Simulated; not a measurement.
**InSb: frozen-core PAW against all-electron methods**

```xyz
2
Lattice="-0.0648 3.2067 3.2067 3.2067 -0.0648 3.2067 3.2067 3.2067 -0.0648" Properties=species:S:1:pos:R:3 pbc="T T T"
In    0.0000    0.0000    0.0000
Sb    4.7615    4.7615    4.7615
```

Atoms are numbered in the order listed.

Conventional cell: a = 4.627 Å, b = 4.627 Å, c = 10.996 Å, α = 90.00°, β = 90.00°, γ = 120.00°. Around In (atom 1) lie 4 Sb at 2.75 to 2.82 Å. Around Sb (atom 2) lie 4 In at 2.75 to 2.82 Å.

The cell is COD entry 9008853, as deposited and not checked against the literature; nothing was relaxed. The listed cell was then made from it by scaling, straining or moving an atom.

Spin–orbit coupling is left out, though it moves levels of the heavy atoms by tenths of an eV or more.

All numbers are computed: DFT, PBEsol, PAW with the program's default frozen-core files, scalar-relativistic; DFT, PBEsol, all-electron PAW with datasets made for the crystal, scalar-relativistic; DFT, PBEsol, all-electron LAPW, scalar-relativistic.

For PAW: a Γ-centred 9×9×9 k mesh, Fermi–Dirac smearing of 0.05 eV, cutoff 420 eV, no spin polarisation; the PAW files were made with PBE, and the program remakes their frozen cores for this functional. The crystal-made all-electron datasets (AE datasets) take a cutoff of 240 eV at this cell. LAPW targets a basis error of 0.25 meV/atom. The runs share mesh, smearing and spin set-up. Plane-wave (PAW) pressures include the program's estimate of the Pulay term.

Stress and pressure are positive in compression.

The change that made this cell: equal xy, yz and zx engineering shear strains of -2 %.

No spin–orbit coupling: at heavy atoms the gradients can be off by tens of per cent for that reason.

In a metal, gradients converge slowly with the k mesh: the values move by tens of per cent from one mesh to another, at times in sign, so only the comparison on one mesh counts.

| quantity | PAW | AE datasets | LAPW |
| --- | --- | --- | --- |
| pressure (GPa) | 0.94 | 0.95 | 0.95 |
| stress yz (GPa) | 1.03 | 1.03 | 1.03 |
| stress xz (GPa) | 1.03 | 1.03 | 1.03 |
| stress xy (GPa) | 1.03 | 1.03 | 1.03 |
| force on In1, y (eV/Å) | 0.176 | 0.176 | 0.176 |
| force on Sb2, y (eV/Å) | -0.176 | -0.176 | -0.176 |
| field gradient Vzz at In1 (10²¹ V/m²) | -2.72 | -2.71 | – |
| field gradient Vzz at Sb2 (10²¹ V/m²) | -2.19 | -2.19 | – |

PAW's pressure differs from the LAPW value by about 0.01 GPa or less. Datasets made for the crystal and LAPW share parts of one code, so their agreement isn't an independent check.

Cost: 3 timed runs behind this (inputs of 2 atoms) took 12 to 81 s of wall time each, on one thread of Arm Neoverse V2. Launch command: `dft run input.yaml --threads 1 --pin off --max-ram 3072MiB --backend cpu --events-out ev --progress --plain --runs-dir out`. The hosts were shared, so the times are rough. The program was a development build.
